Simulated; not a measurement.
**Two inputs for ThSiO4**

Cell: an entry of the Crystallography Open Database (COD).

Space group P2_1/c (No. 14); a = 6.5000, b = 6.9740, c = 8.0973 Å, β = 125.95°.

| site | Wyckoff | site symmetry | x | y | z |
| --- | --- | --- | --- | --- | --- |
| Th | 4e | 1 | 0.8160 | 0.1550 | 0.7172 |
| Si | 4e | 1 | 0.3097 | 0.1616 | 0.6980 |
| O9 | 4e | 1 | 0.1067 | 0.3388 | 0.6100 |
| O13 | 4e | 1 | 0.3431 | 0.1060 | 0.5197 |
| O17 | 4e | 1 | 0.6029 | 0.2122 | 0.8784 |
| O21 | 4e | 1 | 0.8175 | 0.4976 | 0.7549 |

One atom of each set is listed.

Reference run. Computed with an electronic-structure code: DFT, PBE, plane waves and PAW, scalar-relativistic, 420 eV cutoff, Γ-centred 4×3×3 k-points, Fermi–Dirac smearing 0.02 eV.

(1) The input is changed as follows: `scf.occupations.method`: fermi_dirac → gaussian; `scf.occupations.width`: 0.02 → 0.005; `kpoints.mp_grid.grid`: [4, 3, 3] → [3, 2, 2]. What happens to V_zz (10²¹ V/m²) and η?

## Answers

(1) 

```json
{"site": "Th", "V_zz reference": "34.7", "η reference": "0.47", "V_zz changed": "34.7", "η changed": "0.47"}
{"site": "Si", "V_zz reference": "-2.18", "η reference": "0.75", "V_zz changed": "-2.17", "η changed": "0.75"}
{"site": "O9", "V_zz reference": "2.92", "η reference": "0.31", "V_zz changed": "2.92", "η changed": "0.31"}
{"site": "O13", "V_zz reference": "3.02", "η reference": "0.67", "V_zz changed": "3.02", "η changed": "0.67"}
{"site": "O17", "V_zz reference": "3.87", "η reference": "0.74", "V_zz changed": "3.87", "η changed": "0.74"}
{"site": "O21", "V_zz reference": "3.72", "η reference": "0.65", "V_zz changed": "3.72", "η changed": "0.65"}
```

The largest change of V_zz is on Th, by 0.03. The gap of 4.7 eV is far wider than the smearing, so the levels stay full or empty whatever the smearing's form; with a small gap this would fail. SCF iterations: 8 and 8. In the changed run the k-mesh is coarser than the standard one, yet the gradients stay close to the reference.

On the reference run: At this cell the PBE pressure is 6 GPa, so with PBE the cell would grow if it were relaxed. The largest force is 2.0 eV/Å, so the atoms aren't at the calculated equilibrium and relaxing them would move these values. Spin–orbit coupling is left out, which shifts gradients on Th by tens of per cent.

Run times: of two timed runs behind this (inputs of 24 atoms), the shorter took 42 s of wall time and the longer 64 s, on one thread of Intel Xeon Platinum 8175M (Skylake/Cascade Lake). Launch command: `dft run input.yaml --threads 1 --pin off --max-ram 3072MiB --backend cpu --events-out ev --progress --plain --runs-dir out`. The hosts were shared with other jobs. The program was a development build.
